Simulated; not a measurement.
## TiPd: the effect of functional

Crystal: TiPd.

```
Pd Ti
1.0
     2.85175    0.00000    0.00000
     0.00000    2.85175    0.00000
     0.00000    0.00000    3.91664
Pd Ti
1 1
Direct
  0.50000 0.50000 0.50000
  0.00000 0.00000 0.00000
```

The cell comes from a database or a generator and needn't be the stable form of this composition.

The cell isn't the ideal one: volume scaled by 1.04.

Alike in all runs:

```yaml
Program: an electronic-structure code
Task: single point
Potentials_or_basis: built-in PAW
k_mesh: 9 × 9 × 7
Occupations: fermi-dirac, width 0.05 eV
Spin: no spin polarisation
```

```tsv
functional	cutoff	pressure (GPa)
LDA	420 eV (not typed: the program's choice for these potentials)	-14.4
PBEsol	420 eV (not typed: the program's choice for these potentials)	?
r2SCAN	500 eV (not typed: the program's choice for these potentials)	-6.2
```

What does the run with functional PBEsol give?

Pressure -9.6 GPa.

Caveats: the PAW data sets come from PBE, with cores solved anew for the run's functional, which leaves a small shift of forces and pressure.

Wall-clock times with 2 atoms in the input: PBEsol single point, 2.7 s; LDA single point, 2.9 s; r2SCAN single point, 5 s. They ran on one thread of Intel Xeon at 2.3 GHz. The times give a sense of scale, and aren't a controlled comparison. The hosts were shared, and the program was a development build.
